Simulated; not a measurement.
# Na2Se: the band gap up the ladder of functionals

One table from this session's results is given with a row withheld; the runs are named, their logs left out.

The runs shown are made with an electronic-structure code. PAW datasets, plane waves. The values are computed, spin-unpolarised, and not measurements.

### Starting point

The cell was relaxed beforehand with r2SCAN.

It is cubic, Fm-3m (No. 225); a = 6.782 Å in the conventional setting, 25.99 Å³ an atom. Around Na lie 4 Se at 2.94 Å; around Se lie 8 Na at 2.94 Å.

Structure file:

```xyz
3
Lattice="0.0000 3.3910 3.3910 3.3910 0.0000 3.3910 3.3910 3.3910 0.0000" Properties=species:S:1:pos:R:3 pbc="T T T"
Na    1.6955    1.6955    1.6955
Na    5.0865    5.0865    5.0865
Se    0.0000    0.0000    0.0000
```

Set-up of the first run:

input.yaml

```yaml
crystal:
  lattice:
    - [0.0, 3.3909887164, 3.3909887164]
    - [3.3909887164, 0.0, 3.3909887164]
    - [3.3909887164, 3.3909887164, 0.0]
  atoms:
    - { symbol: Na, position: [0.25, 0.25, 0.25] }
    - { symbol: Na, position: [0.75, 0.75, 0.75] }
    - { symbol: Se, position: [0.0, 0.0, 0.0] }
kpoints:
  mp_grid: { grid: [6, 6, 6] }
  band_path:
    path:
      - [[0.0, 0.0, 0.0], [0.5, 2.99589584352e-17, 0.5], [0.625, 0.25, 0.625]]
      - [[0.375, 0.375, 0.75], [0.0, 0.0, 0.0], [0.5, 0.5, 0.5], [0.5, 0.25, 0.75], [0.5, 2.99589584352e-17, 0.5]]
    npoints: 10
hamiltonian:
  xc: pbe
scf:
  occupations: { method: fermi_dirac, width: 0.02 }
  n_extra_bands: 4
output:
  forces: true
  stress: true
  eigenvalues: true
  write_density: true
  write_potential: true
  elf: true
  volumetric_format: npy
```

The run is started by

```sh
dft run input.yaml --threads 2 --pin off --max-ram 2211MiB --backend cpu --events-out ev --progress --plain --runs-dir out
```

Steps of the session up to this table: Band structure with PBE; r2SCAN; Single point with HSE06; Single point with PBE+SOC; PBE0 at the same geometry; Single point with LDA; Quasiparticle levels, G0W0@PBE; One-shot GW from PBE; DDH-PBE0; Single point with HSE06+SOC; Single point with Hartree-Fock; r2SCAN0.

One of the session's tables, all rows but one given; the rest of the session is left out.

| level | gap (eV) |
| --- | --- |
| PBE | ? |
| r2SCAN | 2.67 |
| HSE06 | 3.00 |
| PBE+SOC | 1.98 |
| PBE0 | 3.66 |
| LDA | 1.86 |
| G0W0@PBE (232 empty bands) | 3.57 |
| G0W0@PBE (577 empty bands) | 3.66 |
| DDH-PBE0 | 3.70 |
| HSE06+SOC | 2.88 |
| Hartree-Fock | 8.83 |
| r2SCAN0 | 3.98 |

**Question.** Estimate the row for PBE.

The run gave: gap (eV): 2.09. In the column «gap (eV)» it lies between PBE+SOC (1.98) and r2SCAN (2.67).

Meshes: PBE 6×6×6, r2SCAN 6×6×6, HSE06 4×4×4, PBE+SOC 6×6×6, PBE0 4×4×4, LDA 6×6×6, DDH-PBE0 4×4×4, HSE06+SOC 4×4×4, Hartree-Fock 4×4×4, r2SCAN0 4×4×4

In words: The gap runs from 1.86 eV (LDA) to 8.83 eV (Hartree-Fock). Against G0W0@PBE, PBE is short by 1.57 eV, at 57 % of it, and r2SCAN 73 %. PBE0 lies 0.66 eV above HSE06, which differs from it by screening the long-range exchange. Hartree-Fock lies above G0W0@PBE by 5.2 eV. G0W0 values are finite-basis, finite-mesh values.

Limits of these values: Warnings in the runs' records: stress scf threshold loose, stress exchange threshold loose.

Timing: 12 timed runs behind this (inputs of 3 atoms) needed 2.1 s to 12 min of wall time each (median 57 s), on 2 threads (processor not recorded). Among them: LDA single point, 2.1 s; PBE band structure, 3.8 s; r2SCAN single point, 5.7 s; PBE0 single point, 52 s; HSE06 single point, 53 s; r2SCAN0 single point, 79 s. Each time covers all that its run computed. The program was a development build.
